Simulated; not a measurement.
All numbers below come from DFT PBE, scalar-relativistic, plane waves, PAW. Settings: cutoff 420 eV, Γ-centred meshes spaced at most about 0.3 Å⁻¹, and about 0.25 Å⁻¹ or finer for metals (2π included), Gaussian smearing. No spin polarisation.

All energies are static (0 K, no zero-point motion).

Two relaxed structures of CdSe₂:

A.

Space group I4_1/amd:1 (No. 141). a = 3.824 Å, b = 3.824 Å, c = 20.144 Å, α = 90.00°, β = 90.00°, γ = 90.00°
```csv
atom,site,symmetry,x,y,z
Cd,4a,-4m2,0.0000,0.0000,0.0000
Se,8e,2mm.,0.0000,0.0000,0.4352
```

B.

Space group R3m:H (No. 160). a = 4.296 Å, b = 4.296 Å, c = 15.401 Å, α = 90.00°, β = 90.00°, γ = 120.00°
| atom | site | symmetry | x | y | z |
| --- | --- | --- | --- | --- | --- |
| Cd | 3a | 3m | 0.6667 | 0.3333 | 0.3332 |
| Se | 3a | 3m | 0.0000 | 0.0000 | 0.2470 |
| Se | 3a | 3m | 0.3333 | 0.6667 | 0.0866 |

Question: Which form is favoured at zero pressure, and by what margin per atom?

Answer: B is lower, by 83 meV/atom. A has space group I4_1/amd (No. 141), 24.5 Å³/atom and no gap on its mesh; B has space group R3m (No. 160), 27.3 Å³/atom and no gap. Counting Se atoms around Cd (those within 1.25 times the shortest such distance or 1.15 times the sum of covalent radii, 1.27 where that leaves under three), A has Cd 8 and B has Cd 6. A holds Se–Se pairs (shortest 2.61 Å); in B the shortest Se–Se distance is 2.66 Å, near bonding range too. Both come from invented guesses. The lowest form computed isn't among them: it has the pyrite type, space group Pa-3 (No. 205), 25.5 Å³/atom, is reached from a Materials Project cell and lies 275 meV/atom below the best shown.

No dispersion correction is applied, so the spacing and binding between layers, chains or molecules are poorly described (I4_1/amd, R3m), and this can change margins and order among such cells. Cells relaxed within their symmetry can be saddle points. Some types were kept out of the candidates beforehand, so the set may lack a known form.
